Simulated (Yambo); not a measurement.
Here is a Yambo 5.3.0 calculation.

The input eels2.in:

```
optics
chi
Chimod= "HARTREE"
% BndsRnXd
 1 | 42 |
%
NGsBlkXd= 3 Ry
% LongDrXd
 1 | 1 | 1 |
%
% QpntsRXd
 4 | 4 |
%
% EnRngeXd
 0 | 50 | eV
%
% DmRngeXd
 0.3 | 0.3 | eV
%
ETStpsXd= 250
```

Contents of scf.in:

```
&CONTROL
  calculation = 'scf'
  prefix = 'pwscf'
  outdir = './tmp'
  pseudo_dir = './pseudo'
/
&SYSTEM
  ibrav = 0
  nat = 3
  ntyp = 2
  ecutwfc = 58
  nbnd = 19
  occupations = 'smearing'
  smearing = 'fd'
  degauss = 0.00367493
  force_symmorphic = .true.
/
&ELECTRONS
  conv_thr = 6d-10
  electron_maxstep = 120
  mixing_beta = 0.5
/
ATOMIC_SPECIES
Hf   178.4900 Hf.upf
S     32.0600 S.upf
CELL_PARAMETERS angstrom
   3.6396641800    0.0000000000    0.0000000000
  -1.8198320900    3.1520416411    0.0000000000
   0.0000000000    0.0000000000    6.0555624700
ATOMIC_POSITIONS crystal
Hf     0.0000000000    0.0000000000    0.0000000000
S      0.3333333333    0.6666666667    0.2360479500
S      0.6666666667    0.3333333333    0.7639520500
K_POINTS automatic
12 12 8 0 0 0
```

nscf.in

```
&CONTROL
  calculation = 'nscf'
  prefix = 'pwscf'
  outdir = './tmp'
  pseudo_dir = './pseudo'
/
&SYSTEM
  ibrav = 0
  nat = 3
  ntyp = 2
  ecutwfc = 58
  nbnd = 42
  occupations = 'fixed'
  force_symmorphic = .true.
/
&ELECTRONS
  conv_thr = 1d-08
  diago_full_acc = .true.
  diago_thr_init = 1d-06
/
ATOMIC_SPECIES
Hf   178.4900 Hf.upf
S     32.0600 S.upf
CELL_PARAMETERS angstrom
   3.6396641800    0.0000000000    0.0000000000
  -1.8198320900    3.1520416411    0.0000000000
   0.0000000000    0.0000000000    6.0555624700
ATOMIC_POSITIONS crystal
Hf     0.0000000000    0.0000000000    0.0000000000
S      0.3333333333    0.6666666667    0.2360479500
S      0.6666666667    0.3333333333    0.7639520500
K_POINTS automatic
12 12 8 0 0 0
```

Potentials or basis: PseudoDojo 0.4.1 SR PBE standard.

The run is started by

```console
$ OMP_NUM_THREADS=1 pw.x -in scf.in > scf.out
$ OMP_NUM_THREADS=1 pw.x -in nscf.in > nscf.out
$ cd tmp/pwscf.save; p2y; mv SAVE ../..; cd ../..
$ OMP_NUM_THREADS=1 yambo
$ OMP_NUM_THREADS=1 yambo -F eels2.in -J eels2 -C eels2_out
```

Task: What does it give for the peak of the energy-loss function?

Result: 21.3 eV.

Task: Estimate the band gap on the k mesh, mean-field level.

Result: 1.22 eV, indirect (least direct gap 1.96 eV).

Energy-loss function at q = [0.0, 0.0, 0.375] (reciprocal lattice):
```json
{"energy (eV)": "0.0", "loss": "0.008"}
{"energy (eV)": "2.2", "loss": "0.038"}
{"energy (eV)": "4.4", "loss": "0.073"}
{"energy (eV)": "6.4", "loss": "0.097"}
{"energy (eV)": "8.6", "loss": "0.144"}
{"energy (eV)": "10.8", "loss": "0.230"}
{"energy (eV)": "13.1", "loss": "0.487"}
{"energy (eV)": "15.3", "loss": "0.569"}
{"energy (eV)": "17.5", "loss": "0.767"}
{"energy (eV)": "19.5", "loss": "1.275"}
{"energy (eV)": "21.7", "loss": "1.870"}
{"energy (eV)": "23.9", "loss": "1.145"}
{"energy (eV)": "26.1", "loss": "0.758"}
{"energy (eV)": "28.3", "loss": "0.502"}
{"energy (eV)": "30.5", "loss": "0.187"}
{"energy (eV)": "32.5", "loss": "0.121"}
{"energy (eV)": "34.7", "loss": "0.132"}
{"energy (eV)": "36.9", "loss": "0.112"}
{"energy (eV)": "39.2", "loss": "0.180"}
{"energy (eV)": "41.4", "loss": "0.404"}
{"energy (eV)": "43.6", "loss": "0.202"}
{"energy (eV)": "45.6", "loss": "0.415"}
{"energy (eV)": "47.8", "loss": "0.328"}
{"energy (eV)": "50.0", "loss": "0.266"}
```

Caveat: spin-orbit coupling is left out, which moves the levels of the heavy elements.

**Experimental background.**

From “Stress-Tuned Optical Transitions in Layered 1T-MX2 (M= Hf, Zr, Sn; X= S, Se) Crystals”, 2022, arxiv:2210.12074, for a bulk crystal of HfS2: band gap 1.96 eV (indirect).

A measured gap of HfS2 is 1.96 eV (indirect; quoted in “Stress-Tuned Optical Transitions in Layered 1T-MX2 (M= Hf, Zr, Sn; X= S, Se) Crystals”, 2022, arxiv:2210.12074); the calculated 1.22 eV misses it by -0.74 eV. Spin-orbit coupling on Hf is left out. The value is that of PBE on a finite k mesh, which can miss the band edges, without temperature or zero-point motion. Semilocal functionals fall short of measured gaps as a rule. The cell is a database's relaxed one, not the measured one, which moves gaps too.

Time and hardware: the Yambo run behind this (3 atoms in its input) took 43 s of wall time on one thread of Intel Xeon 6975P-C (Granite Rapids). The host was shared, so the time is rough. The ground-state run before it isn't counted.
